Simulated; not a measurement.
Field gradients of Ga2Se3 from run to run

Cell of run 1: a structure deposited in the COD, taken as it stands.

Space group Cc (No. 9); a = 6.6600, b = 11.6500, c = 6.6600 Å, β = 108.12°.

| site | Wyckoff | site symmetry | x | y | z |
| --- | --- | --- | --- | --- | --- |
| Ga1 | 4a | 1 | 0.5301 | 0.2568 | 0.0033 |
| Ga3 | 4a | 1 | 0.5000 | 0.9202 | 0.0000 |
| Se5 | 4a | 1 | 0.6411 | 0.7428 | 0.8927 |
| Se7 | 4a | 1 | 0.6678 | 0.0818 | 0.8884 |
| Se9 | 4a | 1 | 0.1312 | 0.9207 | 0.8632 |

One atom of each set is listed; the run and its k-mesh use a cell of 10 atoms with edges of 6.71, 6.71, 6.66 Å.

Relaxed positions (PBE, cell held):

Ga1 (0.5298, 0.2524, 0.0048)
Ga3 (0.4996, 0.9144, 0.0017)
Se5 (0.6396, 0.7362, 0.8940)
Se7 (0.6722, 0.0783, 0.8880)
Se9 (0.1290, 0.9199, 0.8591)

All runs are DFT with the program (plane waves and PAW, scalar-relativistic unless spin–orbit coupling is named, Γ-centred meshes, Fermi–Dirac smearing where given) in this cell.

Run 1: PBE, atoms as given; 420 eV, 8×8×7 k-points, smearing 0.02 eV.
Run 2: PBE, atoms relaxed; 420 eV, 8×8×7 k-points, smearing 0.02 eV.
Run 3: r2SCAN, at the relaxed atoms; 500 eV, 8×8×7 k-points, smearing 0.02 eV.
Run 4: PBE with spin–orbit coupling, at the relaxed atoms; 420 eV, 8×8×7 k-points, smearing 0.02 eV.
Run 5: LDA, at the relaxed atoms; 420 eV, 8×8×7 k-points, smearing 0.02 eV.
Run 6: PBEsol, at the relaxed atoms; 420 eV, 8×8×7 k-points, smearing 0.02 eV.

| run | Se5 V_zz (η) | Se7 V_zz (η) | Se9 V_zz (η) |
| --- | --- | --- | --- |
| 1 | -18.99 (0.06) | -16.88 (0.07) | -32.8 (0.44) |
| 2 | -17.42 (0.07) | -15.92 (0.03) | -33.8 (0.37) |
| 3 | ? | ? | ? |
| 4 | -17.44 (0.07) | -15.93 (0.03) | -33.8 (0.37) |
| 5 | -17.19 (0.07) | -15.74 (0.03) | -33.6 (0.36) |
| 6 | -17.05 (0.07) | -15.61 (0.03) | -33.0 (0.36) |

V_zz in 10²¹ V/m²; 3 of the 5 sets of like atoms are followed.

(1) Estimate the row of run 3.

Answers

(1) Se5: -18.02 (0.07); Se7: -16.36 (0.03); Se9: -34.5 (0.38). It lies nearest to run 2, from whose tensors on these sites it differs by 0.75 at most (largest principal value of the difference, on Se9). Taken one at a time, the positions of the atoms (as given or relaxed) move the tensors on these sites by up to 2.29 (largest principal value of the change, on Se5), the functional (between the two that differ most) by 1.51 (Se9), spin–orbit coupling by 0.04 (Se9).

In runs 1, 3, 5 the atoms aren't at the calculated equilibrium (largest force 0.49, 0.37, 0.30 eV/Å).

Cost: 6 timed runs behind this (inputs of 10 atoms) took 50 s to 7.8 min of wall time each (median 77 s), on 4 threads of AMD EPYC 9R14 (Zen 4). Launch command: `dft run input.yaml --threads 4 --pin off --max-ram 8192MiB --backend cpu --events-out ev --progress --plain --runs-dir out`. The hosts were shared, and the program was a development build.
